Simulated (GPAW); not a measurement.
# MoW (Cmmm) in GPAW: equation of state

Aim: energy against volume of MoW in PBE, for its equilibrium volume and stiffness.

Program: GPAW 26.7.0. These are calculated values, not measurements. Logs are shortened: lines on timing, memory, paths and dates and some standing lists are left out, and cuts for length are marked. The log counts tension as positive stress, the text compression.

### Step 1. The structure

The structure is orthorhombic, space group Cmmm (No. 65). Conventional cell: a = 3.159 Å, b = 4.469 Å, c = 4.487 Å, α = 90.00°, β = 90.00°, γ = 90.00°. W (site symmetry mmm) has 4 W at 2.74 Å and 4 Mo at 2.74 Å as nearest neighbours. Around Mo (site symmetry mmm) lie 4 Mo at 2.74 Å and 4 W at 2.74 Å.

The cell comes from a database or a generator and needn't be the stable form of this composition.

### Step 2. Equation of state, PBE

run.py

```python
from ase import Atoms
from ase.eos import EquationOfState
from ase.io import Trajectory
from ase.units import GPa
from gpaw import GPAW, PW

atoms = Atoms(['W', 'Mo'],
              cell=[[1.5792827, -2.23429939, 0.0],
                    [1.5792827, 2.23429939, 0.0],
                    [0.0, 0.0, 4.48659404]],
              scaled_positions=[[0.5, 0.5, 0.5],
                                [0.0, 0.0, 0.0]],
              pbc=True)

traj = Trajectory('eos.traj', 'w')
volumes, energies = [], []
for x in [0.94, 0.96, 0.98, 1.0, 1.02, 1.04, 1.06]:
    a = atoms.copy()
    a.set_cell(atoms.cell * x**(1 / 3), scale_atoms=True)
    calc = GPAW(mode=PW(600),
                xc='PBE',
                kpts={'size': (10, 10, 6), 'gamma': True},
                occupations={'name': 'fermi-dirac', 'width': 0.05},
                nbands=27,
                convergence={'density': 1e-05, 'energy': 1e-05},
                maxiter=150,
                txt=f'eos-{x:.2f}.txt')
    a.calc = calc
    energies.append(a.get_potential_energy(force_consistent=True))
    volumes.append(a.get_volume())
    p = -a.get_stress()[:3].mean() / GPa
    calc.write(f'eos-{x:.2f}.gpw')
    traj.write(a)
    print(f'{x:.2f} {volumes[-1]:10.4f} A^3 {energies[-1]:14.6f} eV {p:9.3f} GPa', flush=True)

v0, e0, B = EquationOfState(volumes, energies, eos='birchmurnaghan').fit()
print(f'V0 = {v0:.4f} A^3, E0 = {e0:.6f} eV, B0 = {B / GPa:.2f} GPa')
```

Potentials or basis: GPAW PAW data sets (gpaw-data 1.2.1), pw.

Launch:

```console
> OMP_NUM_THREADS=1 python run.py
```

The program printed:

```text
__  _  _
 | _ |_)|_||  |
 |__||  | ||/\| - 26.7.0

Input parameters:
  mode=PW(ecut=600.0),
  convergence={'density': 1e-05, 'energy': 1e-05},
  kpts=MonkhorstPack(size=(10, 10, 6), gamma=True),
  maxiter=150,
  nbands=27,
  occupations=Occupations(name='fermi-dirac', width=0.05),
  xc=XC(name='PBE')

Diagonalizing LCAO Hamiltonian
Converting LCAO to pw mode

           W

       Mo

Atoms  # Å, Bohr magnetons
|   | symbol |        x |         y |        z |    initial magnetic moments |
|---|--------|----------|-----------|----------|-----------------------------|
| 0 |      W | 1.547043 | -0.000000 | 2.197503 | ( 0.0000,  0.0000,  0.0000) |
| 1 |     Mo | 0.000000 |  0.000000 | 0.000000 | ( 0.0000,  0.0000,  0.0000) |

Unit cell  # Å
| periodic |        x |         y |        z |  lengths |     angles |
|----------|----------|-----------|----------|----------|------------|
|      yes | 1.547043 | -2.188689 | 0.000000 | 2.680243 |  90.000000 |
|      yes | 1.547043 |  2.188689 | 0.000000 | 2.680243 |  90.000000 |
|      yes | 0.000000 |  0.000000 | 4.395005 | 4.395005 | 109.491928 |

Number of symmetries: 8
Symmetry operations  # r_c * U_cc + t_c -> r_c
|   | kind |            matrix            |
|---|------|------------------------------|
| 0 |  E   |  1, 0, 0,  0, 1, 0,  0, 0, 1 |
| 1 |  σ   |  1, 0, 0,  0, 1, 0,  0, 0,-1 |
| 2 |  σ   |  0, 1, 0,  1, 0, 0,  0, 0, 1 |
| 3 |  C2  |  0, 1, 0,  1, 0, 0,  0, 0,-1 |
| 4 |  σ   |  0,-1, 0, -1, 0, 0,  0, 0, 1 |
| 5 |  C2  |  0,-1, 0, -1, 0, 0,  0, 0,-1 |
| 6 |  C2  | -1, 0, 0,  0,-1, 0,  0, 0, 1 |
| 7 |  i   | -1, 0, 0,  0,-1, 0,  0, 0,-1 |

BZ-sampling:
  Number of BZ points: 600
  Number of IBZ points: 124

  Monkhorst-Pack size: [10, 10, 6]
  Monkhorst-Pack shift: [0.05, 0.05, 0.08333333333333333]

K-points  # in reciprocal-cell coordinates
|     |                                coordinates |     weight |
|-----|--------------------------------------------|------------|
|   0 | (  0.00000000,   0.00000000,   0.00000000) | 0.00166667 |
|   1 | (  0.00000000,   0.00000000,   0.16666667) | 0.00333333 |
|   2 | (  0.00000000,   0.00000000,   0.33333333) | 0.00333333 |
|   3 | (  0.00000000,   0.00000000,   0.50000000) | 0.00166667 |
|   4 | (  0.10000000,  -0.10000000,   0.00000000) | 0.00333333 |
|   5 | (  0.10000000,  -0.10000000,   0.16666667) | 0.00666667 |
|   6 | (  0.10000000,  -0.10000000,   0.33333333) | 0.00666667 |
|   7 | (  0.10000000,  -0.10000000,   0.50000000) | 0.00333333 |
|   8 | (  0.10000000,   0.00000000,   0.00000000) | 0.00666667 |
|   9 | (  0.10000000,   0.00000000,   0.16666667) | 0.01333333 |
| ... |                                            |            |
| 123 | (  0.50000000,   0.50000000,   0.50000000) | 0.00166667 |

Plane wave coefficients: 1027
Cutoff: 600.0 eV

Spin-components: 1 (collinear spins)
Bands:           27
Projectors:      12
Spin-degeneracy: 2
Datatype:        complex128

Parallelization:
  kpt:    1
  domain: 1
  band:   1

Density:
  Valence electrons: 28.0
  Components: 1
  Grid points: [16 16 25]
  Charge: 0.0  # |e|

Potential:
  Grid points: [16 16 25]

species:
  W:
    name:    Tungsten
    Z:       74.0
    valence: 14
    core:    60
    charge:  0.0  # [|e|]
    compensation charges:
      type: gauss
      rc: 0.40  # [Å]
      lmax: 2
    cutoffs:
      filter: 2.36  # [Å]
      core: 3.02  # [Å]
    projectors
    | kind |    occ | energy [eV] | rcut [Å] |
    |------|--------|-------------|----------|
    |   5s |  2.000 |     -78.830 |    1.344 |
    |   6s |  2.000 |      -5.697 |    1.344 |
    |   5p |  6.000 |     -43.233 |    1.355 |
    |   6p |  0.000 |      -1.367 |    1.355 |
    |   5d |  4.000 |      -4.494 |    1.228 |
    |    d |        |      22.717 |    1.228 |

    Using partial waves for W as LCAO basis

  Mo:
    name:    Molybdenum
    Z:       42.0
    valence: 14
    core:    28
    charge:  0.0  # [|e|]
    compensation charges:
      type: gauss
      rc: 0.38  # [Å]
      lmax: 2
    cutoffs:
      filter: 2.16  # [Å]
      core: 1.42  # [Å]
    projectors
    | kind |    occ | energy [eV] | rcut [Å] |
    |------|--------|-------------|----------|
    |   4s |  2.000 |     -64.307 |    1.238 |
    |   5s |  1.000 |      -4.084 |    1.238 |
    |   4p |  6.000 |     -38.491 |    1.296 |
    |   5p |  0.000 |      -1.044 |    1.296 |
    |   4d |  5.000 |      -3.754 |    1.296 |
    |    d |        |      23.458 |    1.296 |

    Using partial waves for Mo as LCAO basis

Reference energy: -548905.744287  # eV

eigensolver:
  PPCG
  Converge bands: occupied
  niter=2

density mixing:
  MSR1-Mixer
  Pratt-step length: 0.05
  Maximum mixing coefficient: 0.75
  Old densities: 10
  SVD Regularization: 0.005
  Good broyden scale: 1.0
  Trust region scale: 1.0
  Backstep threshold: 4.0
  History deletion threshold: 6.0
  Fourier metric: weight=20.0, sigma=0.015

occupation numbers:
  Fermi-Dirac:
    width: 0.0500  # eV

poisson solver:
  ecut: 4800.0  # eV

xc functional:
  name: PBE with 2 nearest neighbor stencil

convergence criteria:
[... 6 lines left out ...]
|iter     | |      energy | eigst |  dens |
|---------|-|-------------|-------|-------|
|iter:   1| |  -24.260532 | +0.22 |       |
|iter:   2| |  -23.737005 | -2.33 | -1.07 |
|iter:   3| |  -22.818500 | -1.80 | -1.13 |
|iter:   4| |  -22.682702 | -2.20 | -1.48 |
|iter:   5| |  -22.686720 | -4.12 | -2.07 |
|iter:   6| |  -22.688102 | -4.24 | -2.34 |
|iter:   7| |  -22.687961 | -5.54 | -3.10 |
|iter:   8| |  -22.687963c| -7.15 | -3.91 |
|iter:   9| |  -22.687963c| -8.04c| -4.43 |
|iter:  10| |  -22.687963c| -8.50c| -5.11c|

Converged in 10 steps
Energy contributions relative to reference atoms: (reference = -548905.744287)

Energy contributions:
  Kinetic:           9.706796
  Coulomb:         -14.271682
  Zero:             -0.284380
  External:          0.000000
  Xc:              -17.833149
  Entropy:          -0.011097
  Spinorbit:         0.000000
  ----------------------------
  Free energy:     -22.693512
  Extrapolated:    -22.687963

dipole moment: (-11.566150, 0.000000, -16.429173)  # |e|*Ang

Fermi level: 15.128
Eigenvalues  # (at kpt = [0.000, 0.000, 0.000])
| band index |      eig [eV] | occ [0-2] |
|------------|---------------|-----------|
|          0 |       -58.742 |     2.000 |
|        ... |               |           |
|          6 |       -19.706 |     2.000 |
|          7 |       -19.498 |     2.000 |
|          8 |         6.253 |     2.000 |
|          9 |         9.143 |     2.000 |
|         10 |        11.350 |     2.000 |
|         11 |        13.645 |     2.000 |
[... 8 lines left out ...]
|         20 |        27.140 |     0.000 |
|         21 |        27.328 |     0.000 |
|        ... |               |           |
|         26 |        38.418 |     0.000 |

No gap
No difference between direct/indirect transitions

Stress tensor  # eV/Ang^3
|         x |         y |         z |
|-----------|-----------|-----------|
| -0.146061 |  0.000000 |  0.000000 |
|  0.000000 | -0.141865 |  0.000000 |
|  0.000000 |  0.000000 | -0.134161 |

# Writing to eos-0.94.gpw (mode='')
```

Wall time 6 min (1 thread of Arm Neoverse V2, shared host); peak memory 0.34 GiB.

What came out:

```yaml
Equilibrium_volume: 15.96 Å³/atom
Bulk_modulus_at_fixed_shape_and_positions: 280 GPa
Pressure_derivative_of_the_bulk_modulus: 4.2
```

Energy against volume, from the lowest point:
```
volume (Å³/atom)  energy (meV/atom)
          14.881              70.76
          15.198              33.58
          15.515              10.45
          15.831               0.00
          16.148               1.00
          16.465              12.32
          16.781              32.94
```

Caveat: the cell was scaled at fixed shape and fractional positions, which overstates the stiffness of a crystal with free parameters, most of all of layers and chains. Spin-orbit coupling is left out, which matters for the levels of W.
